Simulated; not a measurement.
BaZn2As2:

```
Ba As Zn
1.0
    -2.05379    2.05379    6.81097
     2.05379   -2.05379    6.81097
     2.05379    2.05379   -6.81097
Ba As Zn
1 2 2
Direct
  0.00000 0.00000 0.00000
  0.36139 0.36139 0.00000
  0.63861 0.63861 0.00000
  0.25000 0.75000 0.50000
  0.75000 0.25000 0.50000
```

The cell is a database's computed one.

| Item | Value |
| --- | --- |
| Program | unnamed code |
| Task | relaxation of cell and atoms |
| Functional | LDA |
| Potentials or basis | built-in PAW |
| Cutoff | 420 eV (not typed: the program's choice for these potentials) |
| k mesh | 9 × 9 × 9 |
| Occupations | fermi-dirac, width 0.05 eV |
| Spin | no spin polarisation |

At the start: volume 22.98 Å³/atom.

Question: How do energy, volume and symmetry change on relaxing?

Answer: It ends after 7 steps and the volume is 21.37 Å³/atom (-7.0 %); space group I4/mmm (No. 139, to 0.05 Å).

Step by step:
```
step  energy change (eV)  largest force (eV/Å)  volume (Å³)
   1              0.0000                0.0301       114.92
   2             -0.0919                0.2732       105.80
   3             -0.1015                0.0703       106.94
   4             -0.1021                0.0014       106.90
   5             -0.1007                0.0008       106.90
   6             -0.1007                0.0006       106.85
   7             -0.1007                0.0006       106.85
```

Final structure:
```yaml
crystal:
  lattice:
    - [-2.01481, 2.01481, 6.58015]
    - [2.01481, -2.01481, 6.58015]
    - [2.01481, 2.01481, -6.58015]
  atoms:
    - { symbol: Ba, position: [0.00000, 0.00000, 0.00000] }
    - { symbol: As, position: [0.36501, 0.36501, 0.00000] }
    - { symbol: As, position: [0.63499, 0.63499, 0.00000] }
    - { symbol: Zn, position: [0.25000, 0.75000, 0.50000] }
    - { symbol: Zn, position: [0.75000, 0.25000, 0.50000] }
```

Caveat: the plane-wave basis is chosen anew once the cell has moved, so the energies of steps on either side of that aren't comparable; the PAW data sets come from PBE, with cores solved anew for the run's functional, which leaves a small shift of forces and pressure.

The LDA cell relaxation behind this (5 atoms in its input) took 29 s of wall time on 2 threads of AMD EPYC 9R45 (Zen 5), with a peak memory of 0.68 GiB. Launch command: `dft run input.yaml --threads 2 --pin off --max-ram 5632MiB --backend cpu --events-out ev --progress --plain --runs-dir out`. The host was shared, so the time is rough. The program was a development build.
